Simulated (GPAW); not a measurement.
**TaRu in GPAW: the effect of target pressure**

The system is TaRu.

```
Ta Ru
1.0
     3.18700    0.00000    0.00000
     0.00000    3.18700    0.00000
     0.00000    0.00000    3.18700
Ta Ru
1 1
Direct
  0.50000 0.50000 0.50000
  0.00000 0.00000 0.00000
```

Alike in all runs:

- Program: GPAW 26.7.0
- Task: relaxation of cell and atoms
- Functional: PBEsol
- Potentials or basis: PAW data sets generated in the run's folder for this functional
- Cutoff: 600 eV
- Basis: pw
- k mesh: 8 × 8 × 8
- Occupations: fermi-dirac, width 0.05 eV
- Spin: no spin polarisation

Each run relaxes the cell or the atoms first.

```tsv
target pressure	target pressure	relaxed volume (Å³/atom)
0 GPa	-	15.51
2 GPa	2 GPa	15.39
5 GPa	5 GPa	15.23
10 GPa	10 GPa	?
20 GPa	20 GPa	14.54
30 GPa	30 GPa	14.15
```

**Question.** What does the run with target pressure 10 GPa give?

**Answer.** Relaxed volume 14.98 Å³/atom.

Worked out: In Murnaghan's law V^(-B') rises as a straight line in P. The other rows fit best with B' = 4.1, V0 = 15.51 Å³/atom and B0 = 271 GPa, which gives 14.98 Å³/atom at 10 GPa, against the run's 14.98.

Caveats: the real-space grid changes only in steps as the cell moves.

Run times: 6 timed runs behind this (PBEsol cell relaxation; inputs of 2 atoms) took 70 to 79 s of wall time each (median 72 s), on one thread of Intel Xeon Platinum 8375C (Ice Lake). The hosts were shared with other jobs, which can slow a run.
